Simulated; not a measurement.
# Calculated ¹⁷O NMR of the central transition for PH9N2O4

Cell: a computed structure from the Materials Project (it need not be an observed phase), taken as it stands.

Space group P2_1/c (No. 14); a = 10.6943, b = 6.6439, c = 7.8455 Å, β = 111.10°.

| site | Wyckoff | site symmetry | x | y | z |
| --- | --- | --- | --- | --- | --- |
| H1 | 4e | 1 | 0.8358 | 0.3001 | 0.1022 |
| H5 | 4e | 1 | 0.4653 | 0.1194 | 0.3409 |
| H9 | 4e | 1 | 0.5883 | 0.9345 | 0.4024 |
| H13 | 4e | 1 | 0.8397 | 0.8700 | 0.3663 |
| H17 | 4e | 1 | 0.8106 | 0.4118 | 0.2816 |
| H21 | 4e | 1 | 0.8824 | 0.5453 | 0.1525 |
| H25 | 4e | 1 | 0.5270 | 0.0324 | 0.1865 |
| H29 | 4e | 1 | 0.6223 | 0.1802 | 0.3612 |
| H33 | 4e | 1 | 0.9675 | 0.3562 | 0.2978 |
| P | 4e | 1 | 0.7581 | 0.9032 | 0.0636 |
| N41 | 4e | 1 | 0.5510 | 0.0654 | 0.3226 |
| N45 | 4e | 1 | 0.8745 | 0.4043 | 0.2071 |
| O49 | 4e | 1 | 0.8715 | 0.7771 | 0.0344 |
| O53 | 4e | 1 | 0.6331 | 0.7737 | 0.0388 |
| O57 | 4e | 1 | 0.7276 | 0.0960 | 0.9462 |
| O61 | 4e | 1 | 0.8183 | 0.9825 | 0.2710 |

One atom of each set is listed.

The numbers come from a DFT calculation (r2SCAN, plane waves and PAW, scalar-relativistic, 500 eV cutoff, Γ-centred 2×3×3 k-points, Fermi–Dirac smearing 0.02 eV).

¹⁷O has I = 5/2 and Q = -25.58 mb (Pyykkö 2018); at 21.1 T its Larmor frequency is ν₀ = 121.8 MHz. Only the quadrupole interaction is simulated: positions count from each site's isotropic chemical shift, and J coupling is left out, as are shift anisotropy and dipolar coupling, which fast spinning averages.

Simulated pattern of one O site (fast magic-angle spinning, Gaussian broadening 0.2 kHz):

offset (kHz), height and a bar:
```
   -7.230          0 
   -7.034          0 
   -6.838          4 #
   -6.641          8 ##
   -6.445         11 ###
   -6.249         17 #####
   -6.053         18 ######
   -5.857         19 ######
   -5.660         20 ######
   -5.464         21 ######
   -5.268         21 ######
   -5.072         22 #######
   -4.875         24 #######
   -4.679         25 #######
   -4.483         27 ########
   -4.287         28 #########
   -4.091         31 #########
   -3.894         41 ############
   -3.698         76 #######################
   -3.502        100 ##############################
   -3.306         89 ###########################
   -3.110         88 ###########################
   -2.913         88 ##########################
   -2.717         68 ####################
   -2.521         58 #################
   -2.325         51 ###############
   -2.129         47 ##############
   -1.932         43 #############
   -1.736         40 ############
   -1.540         38 ###########
   -1.344         36 ###########
   -1.147         34 ##########
   -0.951         32 ##########
   -0.755         31 #########
   -0.559         30 #########
   -0.363         28 #########
   -0.166         25 ########
    0.030          8 ###
    0.226          0 
    0.422          0
```

**Question.** Which |C_Q| and η does the pattern imply?

**Answer.** The pattern spans 6.81 kHz before broadening and its centre of gravity is at -3.02 kHz, which fixes P_Q; the places of the horns and steps fix η. That gives P_Q = 7.84 MHz, |C_Q| = 7.04 MHz and η = 0.85, the values that the calculation gives site O61 (1 H at 1.02 Å, 1 P at 1.61 Å, angle 114°). The other sites have |C_Q| = 5.28, 5.39, 5.46 MHz. The sign of C_Q can't be read from the pattern.

The largest force is 0.7 eV/Å, so the atoms aren't at the calculated equilibrium and relaxing them would move these values.

Hardware: 1 thread of AMD EPYC 7R43 64-Core Processor (Zen 3) (x86_64; 50 cores open to the job, memory cap 2.5 GiB, no GPU), a shared host with a load of 0.4 a core. Wall time 2.8 min, CPU time 2.8 min, peak memory 2.1 GiB.
